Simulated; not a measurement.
Free-standing sheet of MoSe2, cell area 9.330 Å²:

```xyz
3
Lattice="3.2822 0.0000 0.0000 -1.6411 2.8425 0.0000 0.0000 0.0000 32.6832" Properties=species:S:1:pos:R:3 pbc="T T F"
Se    0.0000    1.8950   14.6662
Mo    0.0000    0.0000   16.3412
Se    0.0000    1.8950   18.0163
```

The calculation used an electronic-structure code, DFT PBE+D3(BJ), scalar-relativistic, plane waves, PAW. Settings: cutoff 420 eV, Γ-centred mesh 12×12×1 on the computed 3-atom cell, Gaussian smearing of 0.02 eV; no spin polarisation. The sheet is isolated along c (Coulomb cut-off).

In an external field along +c, atoms held, its energy changes by -5.774 meV a cell at +0.2 V/Å and by -5.773 meV at −0.2 V/Å.

Question: What dipole and polarisability along c does the sheet have?

Answer: ΔE = −pF − αF²/2. The odd part gives p = −[ΔE(+F) − ΔE(−F)]/(2F) = 0.0000 e·Å a cell (none within the accuracy). The even part gives α = −[ΔE(+F) + ΔE(−F)]/F² = 0.2887 e·Å²/V.

Question: What thickness does that polarisability stand for?

Answer: α/(ε0·A) = 0.2887 × 180.95/9.330 = 5.60 Å. For a slab of thickness t and dielectric constant ε this equals t(1 − 1/ε), so it is the thickness over which the sheet would screen the field wholly.

Question: Predict the energy change at +0.35 V/Å.

Answer: −p·0.35 − α·0.35²/2 = -17.68 meV; the calculation gives -17.69 meV, so the response is still linear.

Cost: 4 runs of about 1.1 core-minutes in all, on AMD EPYC 9R45 (Zen 5) (shared hosts).